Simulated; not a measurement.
**SrH₄O₃: field gradients at two levels of theory**

Cell: a computed structure from the Materials Project (it need not be an observed phase).

Space group P2_1 (No. 4); a = 3.6947, b = 6.8435, c = 6.2097 Å, β = 90.18°.

| site | Wyckoff | site symmetry | x | y | z |
| --- | --- | --- | --- | --- | --- |
| Sr | 2a | 1 | 0.9925 | 0.7542 | 0.3780 |
| H3 | 2a | 1 | 0.7857 | 0.8206 | 0.8813 |
| H4 | 2a | 1 | 0.2052 | 0.8326 | 0.8871 |
| H7 | 2a | 1 | 0.4489 | 0.6035 | 0.0533 |
| H9 | 2a | 1 | 0.5022 | 0.5926 | 0.7092 |
| O11 | 2a | 1 | 0.9926 | 0.8746 | 0.7932 |
| O13 | 2a | 1 | 0.4868 | 0.7436 | 0.0691 |
| O15 | 2a | 1 | 0.4987 | 0.5379 | 0.5637 |

One atom of each set is listed.

First run. The numbers come from a DFT calculation (PBE, plane waves and PAW, scalar-relativistic, 420 eV cutoff, Γ-centred 7×4×4 k-points, Fermi–Dirac smearing 0.02 eV).

```csv
site,V_zz (10²¹ V/m²),η
Sr,-3.97,0.69
H3,2.54,0.11
H4,2.35,0.13
H7,4.29,0.02
H9,4.18,0.01
O11,-11.06,0.78
O13,12.56,0.15
O15,12.84,0.09
```

Second run. The same atoms and settings, except that the functional is r2SCAN and the cutoff is 500 eV.

(1) What does the second run give?

Results:

(1) 

```tsv
site	V_zz	η	change of V_zz
Sr	-4.06	0.68	-0.09
H3	2.44	0.12	-0.10
H4	2.26	0.14	-0.09
H7	4.22	0.02	-0.07
H9	4.12	0.01	-0.06
O11	-11.44	0.78	-0.38
O13	13.19	0.13	+0.63
O15	13.53	0.09	+0.69
```

The largest change of V_zz is on O15, from 12.84 to 13.53. In per cent, |V_zz| changes by +2 on Sr, -4 to -1 on H, +3 to +5 on O (all sites that start above 0.5).

Without spin–orbit coupling (the program notes it for Sr) the gradients can shift by some per cent, and by up to a factor of two, as the program warns. The lattice is static: at room temperature water may turn and average the couplings of its hydrogen.
For the second run: The largest force is 0.6 eV/Å, so the atoms aren't at the calculated equilibrium and relaxing them would move these values.

Time and hardware: of two timed runs behind this (inputs of 16 atoms), the shorter took 45 s of wall time and the longer 98 s, on one thread of Arm Neoverse V2. Launch command: `dft run input.yaml --threads 1 --pin off --max-ram 2560MiB --backend cpu --events-out ev --progress --plain --runs-dir out`. The hosts were shared, so the times are rough. The program was a development build.
